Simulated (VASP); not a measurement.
# NbH2 (P1) in VASP: reference runs

How does NbH2 come out in PBE? The cell is run as given.

Program: VASP 6.6.1. These are calculated values, not measurements. Logs are shortened: lines on timing, memory, paths and dates and some standing lists are left out, and cuts for length are marked.

### Step 1. The cell of the first run

The typed cell holds 6 atoms: a = 2.937 Å, b = 2.956 Å, c = 5.962 Å, α = 76.06°, β = 82.55°, γ = 68.44°.

### Step 2. Single point, PBE (cell sheared at random, sigma 0.1, atoms nudged by 0.01 Å)

Contents of INCAR:

```
SYSTEM = NbH2
PREC = Accurate
ENCUT = 520
EDIFF = 1E-7
ISMEAR = -1
SIGMA = 0.05
LREAL = .False.
LASPH = .True.
NELM = 60
ALGO = Normal
ISIF = 2
LWAVE = .False.
LCHARG = .True.
GGA = PE
LELF = .True.
LVHAR = .True.
NBANDS = 24
```

Contents of KPOINTS:

```
regular mesh
0
Gamma
  10 10 5
  0 0 0
```

Contents of POSCAR:

```
NbH2
1.0
    0.0815333800     -2.2428105200     -1.8943829600
   -2.1642693900      0.1920337600     -2.0048833400
    2.5121178300      2.9221601200     -4.5496488900
Nb H
2 4
Direct
    0.4989175900      0.4978691900      0.4998407900
    0.9982614900      0.0032468900      0.0017729500
    0.1264755700      0.1235746400      0.6233254600
    0.6211776500      0.6303560900      0.1237007000
    0.3797437900      0.3762340700      0.8751521800
    0.8754239200      0.8687191200      0.3762079200
```

Potentials or basis: VASP PAW PBE potentials, release 64 (Nb_sv, H).

On the command line:

```console
$ cat potpaw_PBE.64/Nb_sv/POTCAR potpaw_PBE.64/H/POTCAR > POTCAR
$ mpirun -np 1 vasp_std > vasp.out
```

OUTCAR:

```text
SYSTEM = NbH2
   PREC = Accurate
   ENCUT = 520
   EDIFF = 1E-7
   ISMEAR = -1
   LREAL = .False.
   LASPH = .True.
   NELM = 60
   ISIF = 2
   GGA = PE

 ion  position               nearest neighbor table
   1  0.499  0.498  0.500-   3 1.80   6 1.81   6 1.89   3 1.90
   2  0.998  0.003  0.002-   4 1.81   5 1.82   4 1.89   5 1.89
   3  0.126  0.124  0.623-   1 1.80   1 1.90
   4  0.621  0.630  0.124-   2 1.81   2 1.89
   5  0.380  0.376  0.875-   2 1.82   2 1.89
   6  0.875  0.869  0.376-   1 1.81   1 1.89

  LATTYP: Found a triclinic cell.
 ALAT       =     2.9564330137
 B/A-ratio  =     3.0029017376
 C/A-ratio  =     0.9934017948
 COS(alpha) =     0.0009947358
 COS(beta)  =     0.3674911628
 COS(gamma) =     0.7062142380

  Lattice vectors:

 A1 = (  -2.1642693900,   0.1920337600,  -2.0048833400)
 A2 = (  -1.8979543300,   5.5490381600,  -6.6650326100)
 A3 = (   0.0815333800,  -2.2428105200,  -1.8943829600)

Analysis of symmetry for initial positions (statically):
=====================================================================
 Subroutine PRICEL returns:
 Original cell was already a primitive cell.

 Routine SETGRP: Setting up the symmetry group for a
 triclinic supercell.

 Subroutine GETGRP returns: Found  1 space group operations
 (whereof  1 operations were pure point group operations)
 out of a pool of  2 trial point group operations.

The static configuration has the point symmetry C_1 .

Analysis of symmetry for dynamics (positions and initial velocities):
=====================================================================
 Subroutine PRICEL returns:
 Original cell was already a primitive cell.

 Routine SETGRP: Setting up the symmetry group for a
 triclinic supercell.

 Subroutine GETGRP returns: Found  1 space group operations
 (whereof  1 operations were pure point group operations)
 out of a pool of  2 trial point group operations.

The dynamic configuration has the point symmetry C_1 .

 Subroutine INISYM returns: Found  1 space group operations
 (whereof  1 operations are pure point group operations),
 and found     1 'primitive' translations

----------------------------------------------------------------------------------------

                                     Primitive cell

  volume of cell :      46.6812
[... 85 lines left out ...]
   NGX,Y,Z   is equivalent  to a cutoff of  13.59, 13.50, 13.38 a.u.
   NGXF,Y,Z  is equivalent  to a cutoff of  27.17, 26.99, 26.77 a.u.
 SYSTEM =  NbH2
   PREC   = accura    normal or accurate (medium, high low for compatibility)
   ISTART =      0    job   : 0-new  1-cont  2-samecut
   ICHARG =      2    charge: 1-file 2-atom 10-const
   ISPIN  =      1    spin polarized calculation?
   LNONCOLLINEAR =      F non collinear calculations
   LSORBIT =      F    spin-orbit coupling
   LASPH  =      T    aspherical Exc in radial PAW
   ENCUT  =  520.0 eV  38.22 Ry    6.18 a.u.   5.46  5.50 11.09*2*pi/ulx,y,z
   NELM   =     60;   NELMIN=  2; NELMDL= -5     # of ELM steps
   EDIFF  = 0.1E-06   stopping-criterion for ELM
   LREAL  =      F    real-space projection
[... 7 lines left out ...]
   TEBEG  =    0.0;   TEEND  =   0.0 temperature during run
   PSTRESS=    0.0 pullay stress
   NELECT =      30.0000    total number of electrons
   NUPDOWN=      -1.0000    fix difference up-down
   EMIN   =  10.00;   EMAX   =-10.00  energy-range for DOS
   EFERMI =   0.00;   METHOD = LEGACY
   ISMEAR =    -1;   SIGMA  =   0.05  broadening in eV -4-tet -1-fermi 0-gaus
   EFERMI_NEDOS =   21; number of points for ismear=-14 and -15
   IALGO  =     38    algorithm
   IMIX   =      4    mixing-type and parameters
     AMIX     =   0.40;   BMIX     =  1.00
     AMIX_MAG =   1.60;   BMIX_MAG =  1.00
  volume/ion in A,a.u.               =       7.78        52.50
  Fermi-wavevector in a.u.,A,eV,Ry     =   1.412759  2.669727 27.155698  1.995888
  Thomas-Fermi vector in A             =   2.534474
   LORBIT       =      0    0 simple, 1 ext, 2 COOP (PROOUT), +10 PAW based schemes
   GGA     = PE    functional components
   LHFCALC =     F    Hartree Fock is set to
   AEXX    =    0.0000 exact exchange contribution
   IVDW    =     0    specifies the selected vdW correction
   LEPSILON=     F    determine dielectric tensor
   LRPA    =     F    only Hartree local field effects (RPA)
 non-spin polarized calculation
  energy-cutoff  :      520.00
  volume of cell :       46.68
 maximum number of plane-waves:      1274
 NGX is ok and might be reduce to    24
   NGX = 11   NGY = 11   NGZ = 23

 number of electron      29.9999999 magnetization

 Free energy of the ion-electron system (eV)
  ---------------------------------------------------
  ext. energy  EPLUGINS =         0.00000000
  ---------------------------------------------------
  free energy    TOTEN  =       -34.41390273 eV

  energy without entropy =      -34.39443522  energy(sigma->0) =      -34.40416897

 E-fermi :  10.2777     XC(G=0): -12.0768

 val. band max:       10.2752694363   @ k =  -0.3000   0.1000   0.2000
 cond. band min:      10.2793109659   @ k =  -0.3000   0.2000   0.2000
 fundamental gap:      0.0040415296
 Fermi energy:        10.2777158172

 k-point     1 :       0.0000    0.0000    0.0000
  band No.  band energies     occupation
      1     -45.2854      2.00000
      2     -45.2382      2.00000
      3     -21.6949      2.00000
      4     -21.2122      2.00000
      5     -21.0230      2.00000
      6     -20.9833      2.00000
[... 637 lines left out ...]
     23      17.1855      0.00000
     24      18.3753      0.00000

 [... further k-points ...]
[... 5 lines left out ...]
  --------------------------------------------------------------------------------------
  -------------------------------------------------------------------------------------
  Total        3.2024670      1.2155466      4.5404729      0.6442423      6.4963934      2.7096202
  in kB      109.9141464     41.7196380    155.8367983     22.1114990    222.9673380     92.9988030
  external PRESSURE =     102.4901942 kB  Pullay stress =       0.0000000 kB

 VOLUME and BASIS-vectors are now :
 -----------------------------------------------------------------------------
  energy-cutoff  :      520.00
  volume of cell :       46.68
      direct lattice vectors                 reciprocal lattice vectors
     0.081533380 -2.242810520 -1.894382960     0.106786203 -0.318826023 -0.145813706
    -2.164269390  0.192033760 -2.004883340    -0.337174361  0.093998625 -0.125799310
     2.512117830  2.922160120 -4.549648890     0.104118210  0.091330632 -0.103647571

 POSITION                                       TOTAL-FORCE (eV/Angst)
 -----------------------------------------------------------------------------------
      0.21881      0.43724     -4.21741         0.022750     -0.073402     -0.013463
      0.07882     -2.23311     -1.90567        -0.048626     -0.062149     -0.045448
      1.30873      1.56153     -3.32326         1.013974      0.578319      0.239035
     -1.00286     -0.91066     -3.00333         1.035329      0.481719      0.169732
      1.41518      1.77789     -5.45532        -0.967142     -0.395391     -0.110231
     -0.86369     -0.69725     -5.11168        -1.056285     -0.529095     -0.239626
 -----------------------------------------------------------------------------------
    total drift:                                0.000020      0.000092      0.000023

  FREE ENERGIE OF THE ION-ELECTRON SYSTEM (eV)
  ---------------------------------------------------
  free  energy   TOTEN  =       -34.4139027250 eV

  energy  without entropy=      -34.3944352248  energy(sigma->0) =      -34.40416897
```

stdout:

```text
POSCAR found type information on POSCAR NbH
 POSCAR found :  2 types and       6 ions
 scaLAPACK will be used
 LDA part: xc-table for (Slater+PW92), standard interpolation
 POSCAR, INCAR and KPOINTS ok, starting setup
 FFT: planning ... GRIDC
 FFT: planning ... GRID_SOFT
 FFT: planning ... GRID
 WAVECAR not read
 entering main loop
```

It took 4.2 min on 1 thread of Intel Xeon Platinum 8375C at 2.90GHz (Ice Lake), shared host; peak memory 0.34 GiB.

What came out:

```
Free energy            : -34.4139 eV
Pressure               : 10.2 GPa
Largest force          : 1.205 eV/Å
Band gap on the k mesh : none (metal or under the smearing width)
```

Forces on the atoms (eV/Å):
```
Nb   0.023 -0.073 -0.013
Nb  -0.049 -0.062 -0.045
H    1.014  0.578  0.239
H    1.035  0.482  0.170
H   -0.967 -0.395 -0.110
H   -1.056 -0.529 -0.240
```

Caveat: forces of over 1 eV/Å show positions far from the minimum, so gaps and moduli don't describe the material at rest.
